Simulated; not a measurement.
CrClO:

```xyz
6
Lattice="3.1901 0.0000 0.0000 0.0000 3.8666 0.0000 0.0000 0.0000 7.9525" Properties=species:S:1:pos:R:3 pbc="T T T"
Cr    1.5950    1.9333    7.1092
Cr    0.0000    0.0000    0.8433
Cl    1.5950    0.0000    2.5335
Cl    0.0000    1.9333    5.4190
O     0.0000    1.9333    0.4150
O     1.5950    0.0000    7.5375
```

The cell is a database's computed one.

A run of the program on this cell left the log below. Logs are shortened: lines on timing, memory, paths and dates and some standing lists are left out, and cuts for length are marked.

```text
Warning: output.stress: scf.convergence.dr2_threshold = 1e-7 eV (the SCF's general default) is looser than the 6e-10 eV advised for a printed stress (1e-10 eV for each atom of the cell: 6). What an SCF threshold leaves in a stress goes as its square root, and in the free energy as the threshold itself, and one threshold admits the most on a small cell: of the crystals measured, under no hybrid functional and no lock of the moments, on runs that ended without the residual-converged pass, on stresses that held no estimate of that error, the worst erred by over 100 MPa in a component at 1e-7 eV an atom and by under 5 at 1e-10. Set scf.convergence.dr2_threshold to 6e-10 eV or tighter. The threshold is an SCF's pass mark: one that does not reach it within its budget of iterations ends unconverged, or closes short of it on a stop that the run arms, and scf.convergence.dr2_threshold's page says what that costs each kind of run
Warning: RAYON_NUM_THREADS=2 ignored (pool sized by the plan → 2); use --threads N
Engine: dft, x86_64-unknown-linux-gnu
Pseudopotentials: kind: paw
Pseudopotential: Cr, paw, valence charge 14, recommended cutoff 420 eV (normal), Cr.paw
Pseudopotential: Cl, paw, valence charge 7, recommended cutoff 420 eV (normal), Cl.paw
Pseudopotential: O, paw, valence charge 6, recommended cutoff 420 eV (normal), O.paw
Functional definition: PBEsol
  exchange = pbesol_x
  correlation = pbesol_c
Crystal: 6 atoms, lattice volume = 98.091 Å³
Basis set: ecut = 420 eV, 1949 PW (Γ), exchange–correlation on 48×54×108 points (8 copies of the dense FFT grid, shifted against one another)
Bands: 36, of which v1, the nominal top of the filled ones, is band 27 counted from 1 (26 counted from 0)
Symmetry: 8 space group operations
Space group: Pmmn (ITA 59), of the structure as read, at distance tolerance 4.6e-5 Å
Magnetic group: BNS 59.405 (UNI 503), of the structure as read, at distance tolerance 4.6e-5 Å
k-points: 32 of 126
Non-local potential: Cr, projectors of the file, l = 0: 3, l = 1: 2, l = 2: 3, l = 3: 1
Non-local potential: Cl, projectors of the file, l = 0: 2, l = 1: 2, l = 2: 2
Non-local potential: O, projectors of the file, l = 0: 2, l = 1: 2, l = 2: 1
PAW form: soft (Blöchl's): semilocal exchange-correlation on the pseudo side does not see the compensation charge
[... 43 lines left out ...]
  E_nonlocal   = 319.754152
  E_hartree    = 3627.096877
  E_xc         = -630.799074
  E_vxc        = -779.448440  (∫ρ·V_xc dr)
  E_paw        = -3924.386055  (= ΣΔE_a)
  E_vpaw       = -543.693462  (= ΣTr[D̂ρ^β])
  E_aug_tail   = 0.005802  (compensation charges beyond the density's cutoff)
  E_ewald      = -2401.944835
  E_core_change = 0.547439  (= ΣΔE_core)
  E_smearing   = -0.000066  (= −TS)
  E_closure    = -0.000000  (closes the sum)
  Σ components = -9945.955406   (vs F -9945.955406, Δ=0.00e0)
--- Forces (eV/Å), atoms counted from 1 ---
  atom   1  Cr    -0.00000000     0.00000000     0.05051510
  atom   2  Cr     0.00000000    -0.00000000    -0.05051510
  atom   3  Cl     0.00000000    -0.00000000    -0.24741555
  atom   4  Cl    -0.00000000     0.00000000     0.24741555
  atom   5  O      0.00000000    -0.00000000    -0.16447079
  atom   6  O     -0.00000000     0.00000000     0.16447079
  max |Σ_I F_I| component: 2.78e-17 eV/Å
--- Stress (GPa, compression-positive) ---
       -3.003939       0.000000       0.000000
        0.000000      -2.710146       0.000000
        0.000000       0.000000      -2.184076
  P = ⅓ Tr σ = -2.6327 GPa (-26.327 kbar)
--- Band table (eV; the first three rows and the last of 64) ---
  k-point 0 ↑: bands = ["-66.1712", "-66.1544", "-37.6615", "-37.6515", "-37.6387", "-37.5973", "-37.5952", "-37.5915", "-13.0851", "-11.7914", "-8.8665", "-8.7978", "-0.0760", "0.3245", "0.9319", "0.9408", "2.2874", "2.6767", "3.4624", "3.5629", "3.5853", "3.8121", "3.9230", "4.5661", "4.9391", "5.4236", "5.7603", "5.7898", "6.5016", "6.8624", "7.7228", "8.1975", "8.5448", "8.5458", "11.3549", "13.1721"]
  k-point 1 ↑: bands = ["-66.1712", "-66.1544", "-37.6615", "-37.6515", "-37.6387", "-37.5973", "-37.5952", "-37.5915", "-13.0846", "-11.7914", "-8.9454", "-8.7162", "-0.0759", "0.1875", "0.9418", "1.0667", "2.2770", "2.9514", "3.3919", "3.5778", "3.5850", "3.6451", "3.8689", "4.5112", "4.9392", "5.4350", "5.7685", "5.7897", "6.4252", "6.9309", "7.6618", "8.2491", "8.4860", "8.6170", "11.9143", "12.9456"]
  k-point 2 ↑: bands = ["-66.1700", "-66.1555", "-37.6669", "-37.6568", "-37.6358", "-37.5999", "-37.5916", "-37.5899", "-12.9491", "-11.8066", "-8.8365", "-8.7796", "-0.3755", "0.6040", "0.8734", "0.9573", "2.0861", "2.5380", "2.9635", "3.2436", "3.5466", "3.8208", "3.9161", "4.2432", "5.4398", "5.4453", "5.8254", "5.8897", "6.2294", "6.4345", "8.1404", "8.5816", "8.5891", "8.7697", "12.0074", "13.7340"]
  k-point 31 ↓: bands = ["-63.2000", "-63.2000", "-34.8396", "-34.8396", "-34.7081", "-34.7081", "-34.6797", "-34.6797", "-11.8999", "-11.8999", "-8.2261", "-8.2261", "-0.2346", "-0.2346", "1.7357", "1.7357", "2.0231", "2.0231", "2.2678", "2.2678", "3.0871", "3.0871", "3.8703", "3.8703", "8.5968", "8.5968", "8.9434", "8.9434", "9.2962", "9.2962", "9.9053", "9.9053", "10.6983", "10.6983", "13.9542", "13.9542"]
```

**Question.** Write the input and the command behind it.

**Answer.** Single point with PBEsol, collinear spin, ferromagnetic start. The files as run (others can give the same):

input.yaml
```yaml
crystal:
  lattice:
    - [3.19007562, 0.0, 0.0]
    - [0.0, 3.86656054, 0.0]
    - [0.0, 0.0, 7.95246044]
  atoms:
    - { symbol: Cr, position: [0.5, 0.5, 0.89395968], spin: 3.0 }
    - { symbol: Cr, position: [0.0, 0.0, 0.10604032], spin: 3.0 }
    - { symbol: Cl, position: [0.5, 0.0, 0.31857806] }
    - { symbol: Cl, position: [0.0, 0.5, 0.68142194] }
    - { symbol: O, position: [0.0, 0.5, 0.0521821] }
    - { symbol: O, position: [0.5, 0.0, 0.9478179] }
hamiltonian:
  xc: pbesol
  pseudopotentials: { kind: paw }
magnetization:
  spin_polarized: true
  initial_magnetization: 6.0
  spin_locking: { lock_magnetization: hard }
kpoints:
  mp_grid: { grid: [7, 6, 3] }
scf:
  occupations: { method: fermi_dirac, width: 0.05 }
  lower_state_search: "off"
output:
  forces: true
  stress: true
  eigenvalues: true
```

Potentials or basis: built-in PAW.
The run is started by
```bash
$ dft run input.yaml --threads 2 --pin off --max-ram 5632MiB --backend cpu --events-out ev --progress --plain --runs-dir out
```

Caveat: the pressure holds a Pulay correction of +0.3 GPa for the finite cutoff; this functional lacks dispersion, which binds the layers, so the pressure and a relaxed spacing across them are unreliable; the total moment is fixed, so each spin has its own Fermi level; only a ferromagnetic start was run, and an antiferromagnetic order may lie lower in energy; the PAW data sets come from PBE, with cores solved anew for the run's functional, which leaves a small shift of forces and pressure; the thresholds are loose for stress.

Run time: the PBEsol single point behind this (6 atoms in its input) needed 7.9 s on 2 threads of Intel Xeon Platinum 8488C (Sapphire Rapids), with a peak memory of 0.51 GiB. The host was shared, and the program was a development build.
